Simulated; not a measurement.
Computed with an electronic-structure code, DFT PBE, scalar-relativistic, plane waves, PAW. All cells share a 420 eV cutoff and Γ-centred k meshes spaced about 0.3 Å⁻¹ or finer (0.25 for metals, 2π included). Collinear spin in cells that started with moments and kept them past the coarse steps, no spin elsewhere.

These are static total energies at zero pressure. All come from trial cells, and lower structures may exist.

**Question.** These unrelaxed guesses for MnSi are each relaxed within their symmetry. Order them by the energy at which they end, lowest first.
A.

```cif
data_structure
_symmetry_space_group_name_H-M 'P2_13'
_symmetry_Int_Tables_number 198
_cell_length_a 4.6000
_cell_length_b 4.6000
_cell_length_c 4.6000
_cell_angle_alpha 90.000
_cell_angle_beta 90.000
_cell_angle_gamma 90.000
_cell_volume 97.34
loop_
_atom_site_label
_atom_site_type_symbol
_atom_site_symmetry_multiplicity
_atom_site_Wyckoff_symbol
_atom_site_fract_x
_atom_site_fract_y
_atom_site_fract_z
_atom_site_occupancy
Mn1 Mn 4 a 0.13700 0.13700 0.13700 1
Si1 Si 4 a 0.84500 0.84500 0.84500 1
```

B.

```cif
data_structure
_symmetry_space_group_name_H-M 'Pnma'
_symmetry_Int_Tables_number 62
_cell_length_a 5.3000
_cell_length_b 3.2000
_cell_length_c 5.9000
_cell_angle_alpha 90.000
_cell_angle_beta 90.000
_cell_angle_gamma 90.000
_cell_volume 100.06
loop_
_atom_site_label
_atom_site_type_symbol
_atom_site_symmetry_multiplicity
_atom_site_Wyckoff_symbol
_atom_site_fract_x
_atom_site_fract_y
_atom_site_fract_z
_atom_site_occupancy
Mn1 Mn 4 c 0.50500 0.25000 0.30300 1
Si1 Si 4 c 0.18800 0.25000 0.56900 1
```

C.

```cif
data_structure
_symmetry_space_group_name_H-M 'P4/nmm:1'
_symmetry_Int_Tables_number 129
_cell_length_a 3.4480
_cell_length_b 3.4480
_cell_length_c 4.5170
_cell_angle_alpha 90.000
_cell_angle_beta 90.000
_cell_angle_gamma 90.000
_cell_volume 53.70
loop_
_atom_site_label
_atom_site_type_symbol
_atom_site_symmetry_multiplicity
_atom_site_Wyckoff_symbol
_atom_site_fract_x
_atom_site_fract_y
_atom_site_fract_z
_atom_site_occupancy
Mn1 Mn 2 c 0.50000 0.00000 0.30000 1
Si1 Si 2 a 0.00000 0.00000 0.00000 1
```

**Answer.** A (ends in P2_13, FeSi (B20) type, 0 meV/atom), C (ends in Pm-3m, caesium chloride type, 138 meV/atom), B (ends in Pnma, MnP type, 153 meV/atom).

The k mesh leaves some 4 meV/atom of noise in the energy of each metallic cell. Another magnetic order may lie lower. With atoms moved at random, P2_13 came back. Without a clear test, and held by symmetry: Pm-3m and Pnma. The P2_13 cell has the structure into which a cell as deposited in COD relaxes. Some candidate types were left out of the draw beforehand, so a known form may be missing.

Timing: 7 of the runs behind this (PBE cell relaxation; inputs of 2 to 8 atoms) took 3.5 s to 3.2 min of wall time each (median 61 s), on one thread of Intel Xeon 6975P-C (Granite Rapids). Launch command: `dft run input.yaml --threads 1 --pin off --max-ram 2560MiB --backend cpu --events-out ev --progress --plain --runs-dir out`. The hosts were shared, and the program was a development build.
